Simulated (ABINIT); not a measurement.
A run of ABINIT 10.8.3 (patched build) is set up as follows.

run.abi

```
# Pseudopotentials
pp_dirpath "./"
pseudos "Hg.GGA_PBE-dft.xml, Pr.GGA_PBE-dft.xml"

# Structure
acell 7.2298065963 7.2298065963 7.2298065963
rprim
     1.0000000000     0.0000000000     0.0000000000
     0.0000000000     1.0000000000     0.0000000000
     0.0000000000     0.0000000000     1.0000000000
ntypat 2
znucl 80 59
natom 2
typat 1 2
xred
     0.0000000000     0.0000000000     0.0000000000
     0.5000000000     0.5000000000     0.5000000000
chkprim 0
chksymtnons 0
tolsym 1.0e-6

# Plane-wave basis
ecut 15.4
pawecutdg 30.8
pawxcdev 0

# k points
kptopt 1
ngkpt 5 5 5
nshiftk 1
shiftk 0.0 0.0 0.0

# Exchange and correlation
ixc -116133

# Bands and occupations
nband 24
occopt 3
tsmear 0.05 eV

# Spin
nsppol 2
spinat
     0.0000000000     0.0000000000     0.0000000000
     0.0000000000     0.0000000000     2.0000000000

# DFT+U
usepawu 2
lpawu -1 3
upawu 0.0 7.0 eV
jpawu 0.0 0.7 eV

# SCF cycle
nstep 100
tolvrs 1.0e-9

# Output
iomode 3
prtwf 0
prteig 0
prtebands 0
enunit 1
prtden 1
prtvha 1
prtvclmb 1
prtpot 1
```

Potentials or basis: unnamed-code PAW PBE default generated set, frozen core.

Run with:

```bash
$ abinit run.abi > log 2>&1
```

Q: Predict the net moment.

A: 2.92 μB per cell.

Q: Predict the pressure.

A: 4.0 GPa.

Eigenvalues of the final occupation matrices:
| site | spin | trace | eigenvalues |
| --- | --- | --- | --- |
| atom 2 | 1 | 2.81 | 0.00 0.00 0.00 0.00 0.93 0.93 0.93 |
| atom 2 | 2 | 0.01 | 0.00 0.00 0.00 0.00 0.00 0.00 0.00 |

Caveat: Libxc's GGAs can fail where the two spin gradients oppose each other; the magnetic or orbital state may not be the lowest; the PAW data sets were made with another functional, which shifts forces and pressure a little. The run has no spin-orbit coupling, so splittings on Hg, Pr are missing.

Cost: the PBEsol+U single point behind this (2 atoms in its input) took 5.4 min of wall time on one thread of Arm Neoverse V1. The host was shared, so the time is rough.
